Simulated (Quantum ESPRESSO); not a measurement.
# VO2 (C2/m) in Quantum ESPRESSO: single point with PBE

Aim: the single point of VO2 with PBE.

All numbers are computed with Quantum ESPRESSO 7.5; they aren't measurements. Logs are shortened: lines on timing, memory, paths and dates and some standing lists are left out, and cuts for length are marked.

## 1. The structure

The structure is monoclinic, space group C2/m (No. 12). Conventional cell: a = 5.024 Å, b = 3.067 Å, c = 5.048 Å, α = 90.00°, β = 107.92°, γ = 90.00°. Around V (site symmetry 2/m) lie 6 O at 1.89 to 2.02 Å. O (site symmetry m) has 3 V at 1.89 to 2.02 Å as nearest neighbours.

The cell comes from a database or a generator and needn't be the stable form of this composition.

## 2. Single point, PBE, collinear spin, ferromagnetic start

Input file pw.in:

```
&CONTROL
  calculation = 'scf'
  prefix = 'pwscf'
  outdir = './tmp'
  pseudo_dir = './pseudo'
  tprnfor = .true.
  tstress = .true.
  disk_io = 'nowf'
/
&SYSTEM
  ibrav = 0
  nat = 3
  ntyp = 2
  ecutwfc = 55
  ecutrho = 440
  nbnd = 22
  occupations = 'smearing'
  smearing = 'fd'
  degauss = 0.00367493
  nspin = 2
  starting_magnetization(1) = 0.2692
  starting_magnetization(2) = 0
/
&ELECTRONS
  conv_thr = 6d-10
  electron_maxstep = 120
  mixing_beta = 0.3
/
ATOMIC_SPECIES
V     50.9415 v_pbe_v1.4.uspp.F.UPF
O     15.9990 O.pbe-n-kjpaw_psl.0.1.UPF
CELL_PARAMETERS angstrom
   2.5120750000   -1.5335970000    0.0000000000
   2.5120750000    1.5335970000    0.0000000000
  -1.5529080000    0.0000000000    4.8032290000
ATOMIC_POSITIONS crystal
V      0.0000000000    0.0000000000    0.0000000000
O      0.2616710000    0.2616710000    0.7989200000
O      0.7383290000    0.7383290000    0.2010800000
K_POINTS automatic
10 10 6 0 0 0
```

Potentials or basis: SSSP 1.3 efficiency PBE.

Launch:

```console
$ OMP_NUM_THREADS=1 pw.x -in pw.in > pw.out
```

pw.out:

```text
This program is part of the open-source Quantum ESPRESSO suite
     for quantum simulation of materials; please cite
         "P. Giannozzi et al., J. Phys.:Condens. Matter 21 395502 (2009);
         "P. Giannozzi et al., J. Phys.:Condens. Matter 29 465901 (2017);
         "P. Giannozzi et al., J. Chem. Phys. 152 154105 (2020);
     in publications or presentations arising from this work. More details at

     file O.pbe-n-kjpaw_psl.0.1.UPF: wavefunction(s)  2P renormalized
     Message from routine setup:
     using ibrav=0 with symmetry is DISCOURAGED, use correct ibrav instead

     G-vector sticks info
     --------------------
     sticks:   dense  smooth     PW     G-vecs:    dense   smooth      PW
     Sum         965     483    159                38965    13757    2561

     Using Slab Decomposition

     bravais-lattice index     =            0
     lattice parameter (alat)  =       5.5618  a.u.
     unit-cell volume          =     249.7490 (a.u.)^3
     number of atoms/cell      =            3
     number of atomic types    =            2
     number of electrons       =        25.00
     number of Kohn-Sham states=           22
     kinetic-energy cutoff     =      55.0000  Ry
     charge density cutoff     =     440.0000  Ry
     scf convergence threshold =      6.0E-10
     mixing beta               =       0.3000
     number of iterations used =            8  plain     mixing
     Exchange-correlation= SLA  PW   PBX  PBC
                           (   1   4   3   4   0   0   0)

     celldm(1)=   5.561847  celldm(2)=   0.000000  celldm(3)=   0.000000
     celldm(4)=   0.000000  celldm(5)=   0.000000  celldm(6)=   0.000000

     crystal axes: (cart. coord. in units of alat)
               a(1) = (   0.853518  -0.521064   0.000000 )
               a(2) = (   0.853518   0.521064   0.000000 )
               a(3) = (  -0.527625   0.000000   1.631974 )

     reciprocal axes: (cart. coord. in units 2 pi/alat)
               b(1) = (  0.585811 -0.959575  0.189396 )
               b(2) = (  0.585811  0.959575  0.189396 )
               b(3) = ( -0.000000  0.000000  0.612755 )

     PseudoPot. # 1 for V  read from file:
     v_pbe_v1.4.uspp.F.UPF
     Pseudo is Ultrasoft + core correction, Zval = 13.0
     Generated by new atomic code, or converted to UPF format
     Using radial grid of  853 points,  6 beta functions with:
                l(1) =   0
                l(2) =   0
                l(3) =   1
                l(4) =   1
                l(5) =   2
                l(6) =   2
     Q(r) pseudized with  8 coefficients,  rinner =    1.100   1.100   1.100
                                                       1.100   1.100

     PseudoPot. # 2 for O  read from file:
     O.pbe-n-kjpaw_psl.0.1.UPF
     Pseudo is Projector augmented-wave + core cor, Zval =  6.0
     Generated using "atomic" code by A. Dal Corso  v.5.0.99 svn rev. 10869
     Shape of augmentation charge: BESSEL
     Using radial grid of 1095 points,  4 beta functions with:
                l(1) =   0
                l(2) =   0
                l(3) =   1
                l(4) =   1
     Q(r) pseudized with 0 coefficients

     atomic species   valence    mass     pseudopotential
     V                13.00    50.94150     V ( 1.00)
     O                 6.00    15.99900     O ( 1.00)

     Starting magnetic structure
     atomic species   magnetization
     V               0.269
     O               0.000

      4 Sym. Ops., with inversion, found

   Cartesian axes

     site n.     atom                  positions (alat units)
         1        V      tau(   1) = (   0.0000000   0.0000000   0.0000000  )
         2        O      tau(   2) = (   0.0251512  -0.0000000   1.3038164  )
         3        O      tau(   3) = (   1.1542587  -0.0000000   0.3281573  )

     number of k points=   172  Fermi-Dirac smearing, width (Ry)=  0.0037

     Number of k-points >= 100: set verbosity='high' to print them.

     Dense  grid:    38965 G-vectors     FFT dimensions: (  40,  40,  64)

     Smooth grid:    13757 G-vectors     FFT dimensions: (  27,  27,  45)

     Check: negative core charge=   -0.000005
     Generating pointlists ...
     new r_m :   0.2652 (alat units)  1.4749 (a.u.) for type    1
     new r_m :   0.2652 (alat units)  1.4749 (a.u.) for type    2

     Initial potential from superposition of free atoms

     starting charge      24.9988, renormalised to      25.0000

     negative rho (up, down):  3.432E-04 1.964E-04
     Starting wfcs are   18 randomized atomic wfcs +    4 random wfcs

     Self-consistent Calculation

     iteration #  1     ecut=    55.00 Ry     beta= 0.30
     Davidson diagonalization with overlap
     ethr =  1.00E-02,  avg # of iterations =  5.8

     negative rho (up, down):  3.420E-04 4.244E-04

     total energy              =    -228.19680895 Ry
     estimated scf accuracy    <       1.46649268 Ry

     total magnetization       =     1.00 Bohr mag/cell
     absolute magnetization    =     1.26 Bohr mag/cell

     iteration #  2     ecut=    55.00 Ry     beta= 0.30
     Davidson diagonalization with overlap
     ethr =  5.87E-03,  avg # of iterations =  1.6

     negative rho (up, down):  2.636E-04 4.618E-04

     total energy              =    -228.31112780 Ry
     estimated scf accuracy    <       1.42575184 Ry

     total magnetization       =     1.30 Bohr mag/cell
     absolute magnetization    =     2.35 Bohr mag/cell

     iteration #  3     ecut=    55.00 Ry     beta= 0.30
     Davidson diagonalization with overlap
     ethr =  5.70E-03,  avg # of iterations =  1.0

     negative rho (up, down):  2.200E-04 1.030E-03

     total energy              =    -228.56680150 Ry
     estimated scf accuracy    <       0.18608818 Ry

     total magnetization       =     1.00 Bohr mag/cell
     absolute magnetization    =     1.45 Bohr mag/cell

     iteration #  4     ecut=    55.00 Ry     beta= 0.30
     Davidson diagonalization with overlap
     ethr =  7.44E-04,  avg # of iterations =  1.0

     negative rho (up, down):  1.660E-04 1.636E-03

     total energy              =    -228.59581431 Ry
     estimated scf accuracy    <       0.01873191 Ry

     total magnetization       =     1.00 Bohr mag/cell
     absolute magnetization    =     1.51 Bohr mag/cell

     iteration #  5     ecut=    55.00 Ry     beta= 0.30
     Davidson diagonalization with overlap
     ethr =  7.49E-05,  avg # of iterations =  1.3

     negative rho (up, down):  1.662E-04 1.619E-03

     total energy              =    -228.59769740 Ry
     estimated scf accuracy    <       0.00314958 Ry

     total magnetization       =     1.00 Bohr mag/cell
     absolute magnetization    =     1.35 Bohr mag/cell

     iteration #  6     ecut=    55.00 Ry     beta= 0.30
     Davidson diagonalization with overlap
     ethr =  1.26E-05,  avg # of iterations =  1.8

     negative rho (up, down):  1.749E-04 1.551E-03

     total energy              =    -228.59853587 Ry
     estimated scf accuracy    <       0.00080103 Ry

     total magnetization       =     1.00 Bohr mag/cell
     absolute magnetization    =     1.28 Bohr mag/cell

     iteration #  7     ecut=    55.00 Ry     beta= 0.30
     Davidson diagonalization with overlap
     ethr =  3.20E-06,  avg # of iterations =  1.8

     negative rho (up, down):  1.783E-04 1.533E-03

     total energy              =    -228.59867771 Ry
     estimated scf accuracy    <       0.00016752 Ry

     total magnetization       =     1.00 Bohr mag/cell
     absolute magnetization    =     1.24 Bohr mag/cell

     iteration #  8     ecut=    55.00 Ry     beta= 0.30
     Davidson diagonalization with overlap
     ethr =  6.70E-07,  avg # of iterations =  1.1

     negative rho (up, down):  1.852E-04 1.476E-03

     total energy              =    -228.59873058 Ry
     estimated scf accuracy    <       0.00003582 Ry

     total magnetization       =     1.00 Bohr mag/cell
     absolute magnetization    =     1.22 Bohr mag/cell

     iteration #  9     ecut=    55.00 Ry     beta= 0.30
     Davidson diagonalization with overlap
     ethr =  1.43E-07,  avg # of iterations =  2.0

     negative rho (up, down):  1.851E-04 1.474E-03

     total energy              =    -228.59875848 Ry
     estimated scf accuracy    <       0.00000249 Ry

     total magnetization       =     1.00 Bohr mag/cell
     absolute magnetization    =     1.20 Bohr mag/cell

     iteration # 10     ecut=    55.00 Ry     beta= 0.30
     Davidson diagonalization with overlap
     ethr =  9.96E-09,  avg # of iterations =  2.0

     negative rho (up, down):  1.853E-04 1.471E-03

     total energy              =    -228.59875899 Ry
     estimated scf accuracy    <       0.00000076 Ry

     total magnetization       =     1.00 Bohr mag/cell
     absolute magnetization    =     1.20 Bohr mag/cell

     iteration # 11     ecut=    55.00 Ry     beta= 0.30
     Davidson diagonalization with overlap
     ethr =  3.02E-09,  avg # of iterations =  2.0

     negative rho (up, down):  1.848E-04 1.474E-03

     total energy              =    -228.59875953 Ry
     estimated scf accuracy    <       0.00000042 Ry

     total magnetization       =     1.00 Bohr mag/cell
     absolute magnetization    =     1.20 Bohr mag/cell

     iteration # 12     ecut=    55.00 Ry     beta= 0.30
     Davidson diagonalization with overlap
     ethr =  1.68E-09,  avg # of iterations =  1.0

     negative rho (up, down):  1.848E-04 1.474E-03

     total energy              =    -228.59875965 Ry
     estimated scf accuracy    <       0.00000001 Ry

     total magnetization       =     1.00 Bohr mag/cell
     absolute magnetization    =     1.20 Bohr mag/cell

     iteration # 13     ecut=    55.00 Ry     beta= 0.30
     Davidson diagonalization with overlap
     ethr =  5.29E-11,  avg # of iterations =  1.9

     negative rho (up, down):  1.847E-04 1.475E-03

     total energy              =    -228.59875966 Ry
     estimated scf accuracy    <          5.0E-09 Ry

     total magnetization       =     1.00 Bohr mag/cell
     absolute magnetization    =     1.20 Bohr mag/cell

     iteration # 14     ecut=    55.00 Ry     beta= 0.30
     Davidson diagonalization with overlap
     ethr =  2.01E-11,  avg # of iterations =  2.0

     negative rho (up, down):  1.848E-04 1.475E-03

     total energy              =    -228.59875967 Ry
     estimated scf accuracy    <          1.2E-09 Ry

     total magnetization       =     1.00 Bohr mag/cell
     absolute magnetization    =     1.20 Bohr mag/cell

     iteration # 15     ecut=    55.00 Ry     beta= 0.30
     Davidson diagonalization with overlap
     ethr =  4.84E-12,  avg # of iterations =  1.7

     negative rho (up, down):  1.848E-04 1.475E-03

     Magnetic moment per site  (integrated on atomic sphere of radius R)
     atom   1 (R=0.265)  charge=  9.4446  magn=  0.8267
     atom   2 (R=0.265)  charge=  5.2055  magn= -0.0450
     atom   3 (R=0.265)  charge=  5.2055  magn= -0.0450

     End of self-consistent calculation

     Number of k-points >= 100: set verbosity='high' to print the bands.

     the Fermi energy is     7.4593 ev

!    total energy              =    -228.59875967 Ry
     estimated scf accuracy    <          1.7E-10 Ry
     smearing contrib. (-TS)   =      -0.00122945 Ry
     internal energy E=F+TS    =    -228.59753022 Ry

     The total energy is F=E-TS. E is the sum of the following terms:
     one-electron contribution =    -134.17275683 Ry
     hartree contribution      =      76.58561980 Ry
     xc contribution           =     -34.32433003 Ry
     ewald contribution        =    -117.64147585 Ry
     one-center paw contrib.   =     -19.04458730 Ry

     total magnetization       =     1.00 Bohr mag/cell
     absolute magnetization    =     1.20 Bohr mag/cell

     convergence has been achieved in  15 iterations

     negative rho (up, down):  1.848E-04 1.475E-03

     Forces acting on atoms (cartesian axes, Ry/au):

     atom    1 type  1   force =     0.00000000    0.00000000    0.00000000
     atom    2 type  2   force =     0.00880680   -0.00000000    0.01822449
     atom    3 type  2   force =    -0.00880680   -0.00000000   -0.01822449

     Total force =     0.028625     Total SCF correction =     0.000017

     Computing stress (Cartesian axis) and pressure

     negative rho (up, down):  1.848E-04 1.475E-03
          total   stress  (Ry/bohr**3)                   (kbar)     P=      -76.12
  -0.00052681  -0.00000000  -0.00012491          -77.50       -0.00      -18.38
   0.00000000  -0.00080705  -0.00000000            0.00     -118.72       -0.00
  -0.00012491   0.00000000  -0.00021855          -18.38        0.00      -32.15

=------------------------------------------------------------------------------=
   JOB DONE.
=------------------------------------------------------------------------------=
```

It took 4.1 min on 1 thread of Arm Neoverse V2, shared host; peak memory 0.38 GiB.

What came out:

```yaml
Free_energy: -3110.2446 eV
Pressure: -7.6 GPa
Largest_force: 0.520 eV/Å
Band_gap_on_the_k_mesh: none (metal or under the smearing width)
Net_moment: 1.00 μB per cell
Absolute_moment: 1.20 μB per cell
Site_moments: V +0.83; O -0.04 μB
Valence_electrons_inside_the_program's_atomic_spheres: V 9.44; O 5.21
```

Forces in eV/Å, atoms in the order of the input:
```
V    0.000  0.000  0.000
O    0.226  0.000  0.469
O   -0.226  0.000 -0.469
```

Stress tensor (GPa, compression positive):
```
 -7.75   0.00  -1.84
  0.00 -11.87   0.00
 -1.84   0.00  -3.22
```

Levels at points of the mesh, in eV from the Fermi level:
Spin up:
| k point | band 11 | band 12 | band 13 | band 14 | band 15 | band 16 |
| --- | --- | --- | --- | --- | --- | --- |
| (0.00, 0.00, 0.00) | -2.09 | -1.99 | -0.67 | -0.56 | 1.09 | 3.46 |
| (0.00, 0.00, -0.50) | -2.22 | -2.12 | -0.67 | -0.56 | 1.11 | 3.48 |
| (0.00, -0.50, 0.00) | -3.16 | -2.72 | -0.20 | 0.15 | 0.50 | 2.80 |
| (0.00, -0.50, -0.50) | -3.23 | -2.49 | -0.28 | 0.07 | 0.49 | 2.88 |
| (-0.50, -0.50, 0.00) | -3.62 | -2.61 | -0.61 | 0.25 | 0.58 | 3.36 |
| (-0.50, -0.50, -0.50) | -3.54 | -2.83 | -0.44 | 0.25 | 0.59 | 3.21 |
Spin down:
| k point | band 8 | band 9 | band 10 | band 11 | band 12 | band 13 | band 14 | band 15 | band 16 | band 17 |
| --- | --- | --- | --- | --- | --- | --- | --- | --- | --- | --- |
| (0.00, 0.00, 0.00) | -5.63 | -5.54 | -2.27 | -2.16 | -2.06 | 0.40 | 0.65 | 2.28 | 3.87 | 4.32 |
| (0.00, 0.00, -0.50) | -5.53 | -5.20 | -3.10 | -2.31 | -2.19 | 0.41 | 0.67 | 2.23 | 3.88 | 4.36 |
| (0.00, -0.50, 0.00) | -4.82 | -4.75 | -3.93 | -3.20 | -2.77 | 0.93 | 1.33 | 1.66 | 3.33 | 4.25 |
| (0.00, -0.50, -0.50) | -4.98 | -4.77 | -3.46 | -3.27 | -2.55 | 0.74 | 1.33 | 1.67 | 3.39 | 4.30 |
| (-0.50, -0.50, 0.00) | -4.63 | -4.60 | -3.65 | -3.53 | -2.66 | 0.85 | 1.20 | 1.49 | 3.89 | 3.93 |
| (-0.50, -0.50, -0.50) | -4.67 | -4.42 | -3.94 | -3.57 | -2.88 | 1.00 | 1.19 | 1.50 | 3.80 | 3.85 |

Caveat: semilocal functionals often make such compounds metallic where correlation or magnetic order opens a gap, which also shifts bond lengths. With open d or f shells a metallic result of PBE can be an artefact of self-interaction; +U or a hybrid may open a gap.
